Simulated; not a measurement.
TiO2 with sulfur replacing O: Gradients around a point defect

Defect: sulfur replacing O, neutral cell, 36 atoms; a supercell of TiO2 (rutile type, P4_2/mnm) built from a structure deposited in the COD, with the ions relaxed around the defect (PBE).

Space group Pmm2 (No. 25); a = 6.4969, b = 8.8770, c = 6.4969 Å.

```csv
site,Wyckoff,site symmetry,x,y,z
Ti1,1a,mm2,0.0000,0.0000,0.9587
Ti2,2g,m..,0.0000,0.3340,0.0078
Ti4,1c,mm2,0.5000,0.0000,0.5028
Ti5,2h,m..,0.5000,0.3337,0.5025
Ti7,2g,m..,0.0000,0.1834,0.5294
Ti8,1b,mm2,0.0000,0.5000,0.4886
Ti10,2h,m..,0.5000,0.1677,0.9977
Ti11,1d,mm2,0.5000,0.5000,0.0054
S,1a,mm2,0.0000,0.0000,0.2885
O14,2g,m..,0.0000,0.3289,0.3062
O16,1c,mm2,0.5000,0.0000,0.8060
O17,2h,m..,0.5000,0.3396,0.8072
O19,4i,1,0.3053,0.1688,0.5139
O20,2f,.m.,0.3039,0.5000,0.4936
O22,4i,1,0.8039,0.1704,0.9772
O23,2f,.m.,0.8040,0.5000,0.0120
O25,1a,mm2,0.0000,0.0000,0.6760
O26,2g,m..,0.0000,0.3510,0.7015
O28,1c,mm2,0.5000,0.0000,0.1981
O29,2h,m..,0.5000,0.3274,0.1981
```

One atom of each set is listed; the run and its k-mesh use a cell of 36 atoms with edges of 6.50, 6.50, 8.88 Å.

The numbers come from a DFT calculation (PBE, plane waves and PAW (field gradients read without the response of the frozen cores, which leaves them typically 4 to 6 % off), scalar-relativistic, 420 eV cutoff, Γ-centred 4×4×3 k-points, Fermi–Dirac smearing 0.01 eV).

C_Q = eQV_zz/h, which is 24.18 MHz for Q = 1 b and V_zz = 10²¹ V/m²; η = (V_xx − V_yy)/V_zz.

Moments used: Q(33S) = -69.40 mb; Q(47Ti) = 302.0 mb; Q(17O) = -25.58 mb.

Problem. What gradients do the nuclei at and around the defect feel?

Solution. The run is not spin-polarised.

```
site  atoms alike  distance (Å)  V_zz (10²¹ V/m²)     η  C_Q (MHz)
   S            1          0.00             -2.30  0.01       3.87
 Ti1            1          2.14             -7.21  0.39      -52.6
 Ti7            2          2.26             -5.03  0.23      -36.7
 O25            1          2.52             -2.10  0.49       1.30
 O22            4          2.83             -2.55  0.95       1.58
 O19            4          2.88              2.60  0.98      -1.61
 O17            2          5.42             -2.65  0.93       1.64
Ti11            1          5.80             -2.10  0.18      -15.3
```

The nearest sites are listed, then the nearest (where missing) and the farthest of each element: 8 of 20 sites, with |V_zz| up to 3.20 on the others.

In the pure host the sites of O and Ti aren't cubic and carry a gradient already, which isn't given here, so their values aren't the defect's effect alone.

The impurity has 3 Ti at 2.14–2.26 Å.

The defect repeats with the cell of 36 atoms, so it feels its images. O17 and Ti11 lie about as near to a second image as to the first, so V_zz and η there (zeros too) aren't those beside a lone defect. The relaxation keeps the site symmetry mm2 of the start, so the impurity can move only along its axis; a start off the site could end lower. The cell keeps the host's lattice, and with the defect in it the PBE pressure is 12 GPa. Where η is near 1 the sign of V_zz means little.

The relaxation (6 steps) took 96 s of wall time (6.1 min of CPU time) and 2.4 GiB at its peak, on 4 threads of Intel Xeon 6975P-C (Granite Rapids) (x86_64; 16 cores open to the job, memory cap 8.0 GiB, no GPU), a shared host with a load of 0.6 a core.
